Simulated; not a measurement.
Input and command of a plane-wave DFT calculation:

```yaml
crystal:
  lattice:
    - [6.2942078424, 0.0, 0.0]
    - [0.0, 3.0447458519, 3.1957373109]
    - [0.0, -3.0447458519, 3.1957373109]
  atoms:
    - { symbol: S, position: [0.0, -0.0016010389, -0.0016010389] }
    - { symbol: S, position: [0.5, 0.4983989611, 0.4983989611] }
    - { symbol: O, position: [0.136238765, 0.2699774885, 0.9676235505] }
    - { symbol: O, position: [0.863761235, 0.9676235505, 0.2699774885] }
    - { symbol: O, position: [0.363761235, 0.7699774885, 0.4676235505] }
    - { symbol: O, position: [0.636238765, 0.4676235505, 0.7699774885] }
basis:
  ecutwfc: 420
kpoints:
  mp_grid: { grid: [4, 6, 6] }
hamiltonian:
  xc: pbe
  dispersion: d3bj
scf:
  occupations: { method: gaussian, width: 0.02 }
output:
  forces: true
  stress: true
  eigenvalues: true
  write_density: true
  write_potential: true
  elf: true
  volumetric_format: npy
relax:
  adjacent_minimum: "off"
  f_tol: 0.01
  max_steps: 30
  cell: { stress_tol: 0.1, fix: [volume] }
```

```bash
dft run input.yaml --threads 1 --pin off --max-ram 2560MiB --backend cpu --events-out ev --progress --plain --runs-dir out
```

Processor: Arm Neoverse V2, 1 thread, on a host shared with other jobs.

**Question.** How long does it run, and how much memory does it take?

**Answer.** About 66 s on 1 thread of Arm Neoverse V2, on a shared host, peak memory 0.37 GiB. It solves 24 bands at 39 k points (the mesh reduced by the symmetry that the task leaves, which can be less than the crystal's) with about 2397 plane waves, in 33 SCF iterations over 6 ionic steps.
